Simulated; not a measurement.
The system is YbAl3.

```
Yb Al
1.0
     4.29210    0.00000    0.00000
     0.00000    4.29210    0.00000
     0.00000    0.00000    4.29210
Yb Al
1 3
Direct
  0.00000 0.00000 0.00000
  0.50000 0.00000 0.50000
  0.50000 0.50000 0.00000
  0.00000 0.50000 0.50000
```

The cell comes from a database or a generator and needn't be the stable form of this composition.

A run of the program on this cell left the log below. Logs are shortened: lines on timing, memory, paths and dates and some standing lists are left out, and cuts for length are marked.

```text
Warning: where an SCF of this run starts from atoms to list the orders of its open shells, Yb (site 0, from 0) starts with 0.44 μB on its 4f shell and 0.44 μB on its 5d shell, in the place of the 1.00 μB that the deck gives it: its open shells can hold no more by Hund's first rule. To start from spheres of the given moment, type scf.initial_density.shell_occupations: []
Warning: RAYON_NUM_THREADS=2 ignored (pool sized by the plan → 2); use --threads N
Engine: dft, x86_64-unknown-linux-gnu
Pseudopotentials: kind: paw
Pseudopotential: Yb, paw, valence charge 24, recommended cutoff 420 eV (normal), Yb.paw
Pseudopotential: Al, paw, valence charge 3, recommended cutoff 420 eV (normal), Al.paw
Functional definition: PBE
  parameter kappa = 0.804
  parameter beta = 0.06672455060314922
  exchange = pbe_x(kappa = kappa, mu = beta*pi^2/3)
  correlation = pbe_c(beta = beta)
Crystal: 4 atoms, lattice volume = 79.070 Å³
Basis set: ecut = 420 eV, 1551 PW (Γ), exchange–correlation on 60×60×60 points (8 copies of the dense FFT grid, shifted against one another)
Bands: 21, of which v1, the nominal top of the filled ones, is band 17 counted from 1 (16 counted from 0)
Symmetry: 48 space group operations
Space group: Pm-3m (ITA 221), of the structure as read, at distance tolerance 4.3e-5 Å
Magnetic group: BNS 221.92 (UNI 1594), of the structure as read, at distance tolerance 4.3e-5 Å
k-points: 20 of 216
Non-local potential: Yb, projectors of the file, l = 0: 3, l = 1: 2, l = 2: 2, l = 3: 3
Non-local potential: Al, projectors of the file, l = 0: 2, l = 1: 2, l = 2: 1
PAW form: soft (Blöchl's): semilocal exchange-correlation on the pseudo side does not see the compensation charge
PAW one-centre angular grid: Yb, 590 points (default); XC on 64 Gauss nodes
PAW one-centre angular grid: Al, 110 points (default); XC on 64 Gauss nodes
Initial density: superposition of atomic densities (chi_scale 0.1, normalization cell)
Starting moments: Σ|m| = 1 μB on 1 of 4 sites
Initial wavefunctions: pseudopotential atomic-orbital guess
Functional: x = pbe(κ = 0.804, μ = 0.2195149727645171), c = pbe(β = 0.06672455060314922)
iter 1 solved again at ethr=2.20e-3 eV; its pass at ethr=3.10e-3 eV (dr2=7.24e-1 eV) is discarded
SCF iter   1: F=—  HF=-15409.044444 eV  |F-HF|=—  |Δ(HF+E_count)|=         —  Δρ=3.40e-2 (↑3.40e-2 ↓1.47e-2)  dr2=7.26e-1  dr2_m=3.14e-1  M=0.130 μB ∫|m|=0.136 μB  β_m=0.30  ethr=2.20e-3  ⟨swp⟩=1.0  Hψ=5632  notcnv=0
Mixer restart at iter 1: flushing history
[... 17 lines left out ...]
Magnetization: -0.0000 μB (16.5000 up, 16.5000 down)
Absolute magnetization: 0.0000 μB (∫|ρ↑−ρ↓|, with the PAW one-centre terms)
Spin contamination: 0.0000 ħ² per cell (⟨S²⟩ above its minimum at these occupations)
Per-site moments (μB) at R_I (Å): [(-1.1979988698175588e-5, 1.2519263689064468), (-4.991017759172531e-7, 1.2519263689064468), (-4.991017755123636e-7, 1.2519263689064468), (-4.991017755284431e-7, 1.2519263689064468)]
Free energy (F): -15408.847147 eV
Harris-Foulkes:  -15408.847147 eV  (|F-HF|=1.46e-8)
Internal energy: -15408.846685 eV  (E = F + TS)
E sigma→0 (E₀):  -15408.846916 eV
Entropy (-TS):   -0.000461 eV (-0.115 meV/atom)
Fermi energy:    9.308802 eV
--- Per-component energies (eV) ---
  E_band       = 23.215879
  E_kinetic    = 429.516423
  E_local      = -7253.780319  (includes V_loc(G=0)·N_el)
  E_nonlocal   = 563.262184
  E_hartree    = 3228.907268
  E_xc         = -285.496535
  E_vxc        = -294.216538  (∫ρ·V_xc dr)
  E_paw        = -8746.408979  (= ΣΔE_a)
  E_vpaw       = 120.630356  (= ΣTr[D̂ρ^β])
  E_aug_tail   = -0.000004  (compensation charges beyond the density's cutoff)
  E_ewald      = -3344.846724
  E_smearing   = -0.000461  (= −TS)
  E_closure    = -0.000000  (closes the sum)
  Σ components = -15408.847147   (vs F -15408.847147, Δ=0.00e0)
--- Forces (eV/Å), atoms counted from 1 ---
  atom   1  Yb    -0.00000000    -0.00000000     0.00000000
  atom   2  Al     0.00000000    -0.00000000     0.00000000
  atom   3  Al     0.00000000    -0.00000000     0.00000000
  atom   4  Al     0.00000000    -0.00000000     0.00000000
  max |Σ_I F_I| component: 9.70e-31 eV/Å
--- Stress (GPa, compression-positive) ---
       -2.839610       0.000000       0.000000
        0.000000      -2.839610       0.000000
        0.000000       0.000000      -2.839610
  P = ⅓ Tr σ = -2.8396 GPa (-28.396 kbar)
--- Band table (eV; the first three rows and the last of 40) ---
  k-point 0 ↑: bands = ["-41.6973", "-14.0022", "-14.0022", "-14.0022", "0.3673", "7.1146", "7.1146", "8.0923", "8.0923", "8.0923", "8.9277", "8.9277", "8.9277", "9.0006", "9.1892", "9.1892", "9.1892", "11.0850", "12.2052", "12.2052", "12.2052"]
  k-point 1 ↑: bands = ["-41.6971", "-14.0171", "-14.0010", "-14.0010", "0.6208", "5.8391", "7.3156", "8.1255", "8.1255", "8.6806", "8.9211", "8.9288", "8.9288", "8.9962", "9.1516", "9.1516", "9.3555", "11.6885", "11.6885", "12.1170", "12.3398"]
  k-point 2 ↑: bands = ["-41.6967", "-14.0465", "-13.9985", "-13.9985", "1.3545", "4.1036", "7.8874", "8.1967", "8.1967", "8.8814", "8.9064", "8.9223", "8.9223", "8.9876", "9.0547", "9.0547", "10.2992", "10.9514", "11.1912", "11.1912", "12.6590"]
  k-point 19 ↓: bands = ["-41.6952", "-14.0441", "-14.0441", "-14.0441", "4.9970", "4.9970", "4.9970", "5.7062", "7.4289", "7.4289", "7.4289", "8.9885", "8.9885", "8.9885", "9.0102", "9.0102", "9.0102", "9.0604", "10.5560", "14.6207", "14.6207"]
```

Problem. Write the input and the command behind it.

Solution. Single point with PBE, collinear spin, ferromagnetic start. The files as run (others can give the same):

input.yaml
```yaml
crystal:
  lattice:
    - [4.2921, 0.0, 0.0]
    - [0.0, 4.2921, 0.0]
    - [0.0, 0.0, 4.2921]
  atoms:
    - { symbol: Yb, position: [0.0, 0.0, 0.0], spin: 1.0 }
    - { symbol: Al, position: [0.5, 0.0, 0.5] }
    - { symbol: Al, position: [0.5, 0.5, 0.0] }
    - { symbol: Al, position: [0.0, 0.5, 0.5] }
hamiltonian:
  xc: pbe
  pseudopotentials: { kind: paw }
magnetization:
  spin_polarized: true
kpoints:
  mp_grid: { grid: [6, 6, 6] }
scf:
  occupations: { method: gaussian, width: 0.015 }
output:
  forces: true
  stress: true
  eigenvalues: true
```

Potentials or basis: built-in PAW.
Run with:
```console
$ dft run input.yaml --threads 2 --pin off --max-ram 5632MiB --backend cpu --events-out ev --progress --plain --runs-dir out
```

Caveat: spin-orbit coupling is left out, which moves the levels of the heavy elements; without U or exact exchange the f levels are misplaced, which can close gaps and shift moments and volumes; the starting moments weren't kept.

Run time: a run of the PBE single point behind this (4 atoms in its input) took 3.8 s on 2 threads of Arm Neoverse V1, with a peak memory of 0.37 GiB. The host was shared, so the time is rough. The program was a development build.
